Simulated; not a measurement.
**Gradients around a point defect in AlN with Si replacing Al**

Defect: Si replacing Al, cell charge +1, 48 atoms; a supercell of AlN (wurtzite type, P6_3mc) built from a COD entry (the entry's cell lengths or inner coordinates differ somewhat from later room-temperature determinations), with all atoms left at the host's positions.

```
Si Al N
1.0
     9.33900    0.00000    0.00000
    -3.11300    5.39187    0.00000
     0.00000    0.00000    9.96200
Si Al N
1 23 24
Direct
  0.11111 0.33333 0.00000
  0.11111 0.33333 0.50000
  0.11111 0.83333 0.00000
  0.11111 0.83333 0.50000
  0.44444 0.33333 0.00000
  0.44444 0.33333 0.50000
  0.44444 0.83333 0.00000
  0.44444 0.83333 0.50000
  0.77778 0.33333 0.00000
  0.77778 0.33333 0.50000
  0.77778 0.83333 0.00000
  0.77778 0.83333 0.50000
  0.22222 0.16667 0.25000
  0.22222 0.16667 0.75000
  0.22222 0.66667 0.25000
  0.22222 0.66667 0.75000
  0.55556 0.16667 0.25000
  0.55556 0.16667 0.75000
  0.55556 0.66667 0.25000
  0.55556 0.66667 0.75000
  0.88889 0.16667 0.25000
  0.88889 0.16667 0.75000
  0.88889 0.66667 0.25000
  0.88889 0.66667 0.75000
  0.11111 0.33333 0.19000
  0.11111 0.33333 0.69000
  0.11111 0.83333 0.19000
  0.11111 0.83333 0.69000
  0.44444 0.33333 0.19000
  0.44444 0.33333 0.69000
  0.44444 0.83333 0.19000
  0.44444 0.83333 0.69000
  0.77778 0.33333 0.19000
  0.77778 0.33333 0.69000
  0.77778 0.83333 0.19000
  0.77778 0.83333 0.69000
  0.22222 0.16667 0.44000
  0.22222 0.16667 0.94000
  0.22222 0.66667 0.44000
  0.22222 0.66667 0.94000
  0.55556 0.16667 0.44000
  0.55556 0.16667 0.94000
  0.55556 0.66667 0.44000
  0.55556 0.66667 0.94000
  0.88889 0.16667 0.44000
  0.88889 0.16667 0.94000
  0.88889 0.66667 0.44000
  0.88889 0.66667 0.94000
```

Atom numbers follow the list; atoms alike are taken as one site, whose name carries the number of the first.

The defect sits at fractional position (0.1111, 0.3333, 0.0000).

All values are calculated (DFT, PBE, plane waves and PAW, scalar-relativistic, 420 eV cutoff, Γ-centred 3×4×2 k-points, Fermi–Dirac smearing 0.01 eV, cell charge +1), not measured.

Conventions: |V_zz| ≥ |V_yy| ≥ |V_xx|, η = (V_xx − V_yy)/V_zz, C_Q = eQV_zz/h.

Moments used: Q(14N) = 20.44 mb; Q(27Al) = 146.6 mb. A dash for C_Q marks nuclei without such a moment.

The last gradient column comes from a run on the pure host: its own cell of 4 atoms at the same lattice, PBE, 12×12×7 k-points, atoms as given. Small differences can come from the two k-meshes. Its pressure is 4 GPa.

Task: What gradients do the nuclei at and around the defect feel?

Result: The run is not spin-polarised.

| site | atoms alike | distance (Å) | V_zz (10²¹ V/m²) | η | C_Q (MHz) | V_zz (η) in the pure host |
| --- | --- | --- | --- | --- | --- | --- |
| Si | 1 | 0.00 | 0.16 | 0.92 | – | Al 0.25 (0.00) |
| N25 | 1 | 1.89 | 3.52 | 0.03 | 1.74 | -0.050 (0.00) |
| N46 | 1 | 1.89 | 3.70 | 0.10 | 1.83 | -0.050 (0.00) |
| N40 | 1 | 1.89 | 3.74 | 0.10 | 1.85 | -0.050 (0.00) |
| N38 | 1 | 1.89 | 3.73 | 0.10 | 1.84 | -0.050 (0.00) |
| Al21 | 1 | 3.07 | 0.55 | 0.48 | 1.94 | 0.25 (0.00) |
| Al4 | 1 | 5.87 | 0.42 | 0.13 | 1.49 | 0.25 (0.00) |
| N41 | 1 | 6.47 | 0.063 | 0.88 | 0.031 | -0.050 (0.00) |

The nearest sites are listed, then the nearest (where missing) and the farthest of each element: 8 of 48 sites, with |V_zz| up to 0.95 on the others.

Against the pure host, among the host's own atoms, the gradient tensor moves most on N40 at 1.89 Å, by 3.72 along its most changed direction (V_zz from -0.050 to 3.74, now along another axis); on N41, the farthest listed (6.47 Å), it moves by 0.11. On N46, N40, N38 and Al21 the largest value lies along another axis than in the host, so the two V_zz can't be compared directly. On N25 the defect's part outweighs the host's, and V_zz turns sign along the same axis.

The impurity has 4 N at 1.89 Å.

The defect repeats with the cell of 48 atoms, so it feels its images. Al4 and N41 lie about as near to a second image as to the first, so V_zz and η there (zeros too) aren't those beside a lone defect. The shape of the repeated cell lowers the symmetry of the defect's site from 3m to 1, so η and the spread among like neighbours partly reflect the cell. A uniform background compensates the cell's charge. The neighbours have not yet relaxed around the defect (largest force 2.7 eV/Å), and relaxing can change the values around it severalfold. Where η is near 1 the sign of V_zz means little.

Hardware: 1 thread of Arm Neoverse V1 (aarch64; 8 cores open to the job, memory cap 3.0 GiB, no GPU), a shared host with a load of 0.7 a core. Wall time 2.7 min, CPU time 2.7 min, peak memory 1.2 GiB.
